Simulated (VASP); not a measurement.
Runs of VASP 6.6.1 on GaAs. The structure is hexagonal, space group P6_3mc (No. 186). Conventional cell: a = 3.994 Å, b = 3.994 Å, c = 6.586 Å, α = 90.00°, β = 90.00°, γ = 120.00°. Ga (site symmetry 3m) has 4 As at 2.45 to 2.46 Å as nearest neighbours. As (site symmetry 3m) is surrounded by 4 Ga at 2.45 to 2.46 Å. Measurements of this composition are mostly on another form, of space group No. 216.

```csv
task,level,potentials or basis,cell,k mesh,cutoff (eV),mesh quality,gap on the mesh (eV),pressure (GPa),relaxed volume (Å³/atom)
relaxation of cell and atoms,PBEsol,"VASP PAW PBE potentials, release 64 (Ga_d, As)",relaxed,6 × 6 × 2,600,coarse,(a),0.0,22.66
relaxation of cell and atoms,PBEsol,"VASP PAW PBE potentials, release 64 (Ga, As)",relaxed,12 × 12 × 6,580,not flagged,0.41,0.0,22.93
single point,PBEsol,"VASP PAW PBE potentials, release 64 (Ga_d, As)",as given,12 × 12 × 6,520,not flagged,0.41,-0.2,-
relaxation of cell and atoms,LDA,"VASP PAW LDA potentials, release 64 (Ga_d, As)",relaxed,12 × 12 × 6,600,not flagged,(b),0.0,22.06
relaxation of cell and atoms,PBEsol,"VASP PAW PBE potentials, release 64 (Ga_d, As)",relaxed,12 × 12 × 6,600,not flagged,0.43,0.0,22.69
relaxation of cell and atoms,PBE,"VASP PAW PBE potentials, release 64 (Ga_d, As)",relaxed,12 × 12 × 6,600,not flagged,0.16,0.0,23.76
relaxation of cell and atoms,RPBE,"VASP PAW PBE potentials, release 64 (Ga_d, As)",relaxed,12 × 12 × 6,600,not flagged,0.07,0.0,24.49
relaxation of cell and atoms,PBE+D3(BJ),"VASP PAW PBE potentials, release 64 (Ga_d, As)",relaxed,12 × 12 × 6,600,not flagged,0.42,0.0,22.91
```

Alike in all rows: no spin polarisation; smearing gaussian 0.1 eV.

**Question.** Estimate the missing entries.

**Answer.** (a) 0.45; (b) 0.51.

Caveats: some runs use coarse meshes; the PAW data sets were made with another functional, which shifts forces and pressure a little (some runs).

A k mesh can miss the band edges, and the runs leave out spin-orbit coupling on As, Ga.

The runs don't all hold the same shells in valence.

Wall times with 4 atoms in the input: PBEsol single point, 66 s; PBEsol cell relaxation (3 runs), 57 s to 2 min each; PBE+D3(BJ) cell relaxation, 2.4 min; LDA cell relaxation, 3.7 min; PBE cell relaxation, 5 min; RPBE cell relaxation, 5.2 min. They ran on one MPI rank of Intel Xeon 6975P-C (Granite Rapids). Launch command: `mpirun -np 1 vasp_std > vasp.out`. This isn't a like-for-like benchmark. The hosts were shared with other jobs.
